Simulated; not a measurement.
A run of the program is set up as follows.

The input input.yaml:

```yaml
crystal:
  lattice:
    - [0.0, 2.790765, 2.790765]
    - [2.790765, 0.0, 2.790765]
    - [2.790765, 2.790765, 0.0]
  atoms:
    - { symbol: Hg, position: [0.0, 0.0, 0.0] }
    - { symbol: S, position: [0.5, 0.5, 0.5] }
hamiltonian:
  xc: lda
  pseudopotentials: { kind: paw_fr }
magnetization:
  noncollinear: true
  spin_orbit: true
kpoints:
  mp_grid: { grid: [6, 6, 6] }
  band_path:
    path:
      - [[0.0, 0.0, 0.0], [0.5, 0.0, 0.5], [0.5, 0.25, 0.75], [0.375, 0.375, 0.75], [0.0, 0.0, 0.0], [0.5, 0.5, 0.5], [0.625, 0.25, 0.625], [0.5, 0.25, 0.75], [0.5, 0.5, 0.5], [0.375, 0.375, 0.75]]
      - [[0.625, 0.25, 0.625], [0.5, 0.0, 0.5]]
    npoints: 14
scf:
  occupations: { method: fermi_dirac, width: 0.05 }
  n_extra_bands: 6
output:
  forces: true
  stress: true
  eigenvalues: true
  fatbands: false
```

Potentials or basis: built-in PAW.

Launch:

```bash
$ dft run input.yaml --threads 2 --pin off --max-ram 5632MiB --backend cpu --events-out ev --progress --plain --runs-dir out
```

(1) Estimate the band gap on the k mesh.

(2) Estimate the pressure.

Results:

(1) none (metal or under the smearing width).

(2) -7.6 GPa.

Caveat: the PAW data sets come from PBE, with cores solved anew for the run's functional, which leaves a small shift of forces and pressure.

Run time: the LDA band structure with spin-orbit coupling behind this (2 atoms in its input) needed 11 s on 2 threads of AMD EPYC 7R43 (Zen 3), with a peak memory of 0.5 GiB. The host was shared, and the program was a development build.
